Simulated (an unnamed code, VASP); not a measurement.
Al2O3: VASP beside the unnamed code

```xyz
5
Lattice="2.8843 0.0000 0.0000 -1.4422 2.4979 0.0000 0.0000 0.0000 9.3368" Properties=species:S:1:pos:R:3 pbc="T T T"
Al    0.0000    0.0000    1.4004
Al    0.0000    0.0000    7.9363
O     0.0000    1.6653    2.0757
O     1.2300    0.6205   -0.1500
O     0.0000    1.6653    7.2610
```

Alike in both runs: task single point; functional PBEsol; k mesh 9 × 9 × 4; occupations gaussian, width 0.05 eV; no spin polarisation.

|  | VASP | unnamed code |
| --- | --- | --- |
| version | VASP 6.6.1 | unnamed code |
| potentials or method | VASP PAW PBE potentials, release 64 (Al, O) | scalar-relativistic, plane waves, PAW |
| plane-wave cutoff (eV) | 520 | 420 |
| valence electrons in the cell | 24 | 24 |

|  | VASP | unnamed code | unnamed code less VASP |
| --- | --- | --- | --- |
| gap on the k mesh at the Fermi level (eV) | 3.94 | 3.96 | +0.019 |
| least direct gap on the mesh (eV) | 4.24 | 4.24 | +0.002 |
| pressure (GPa) | 0.2 | 0.0 | -0.20 |
| largest component of the traceless stress (GPa) | 5.15 | 5.29 | +0.143 |
| rms of the force components (eV/Å) | 0.969 | 0.963 | -0.0059 |

Atom by atom the forces differ by 0.014 eV/Å (rms over components).

Caveats: the PAW data sets were made with another functional, which shifts forces and pressure a little (VASP); an odd mesh through Γ misses points on the zone boundary, where band edges often lie.
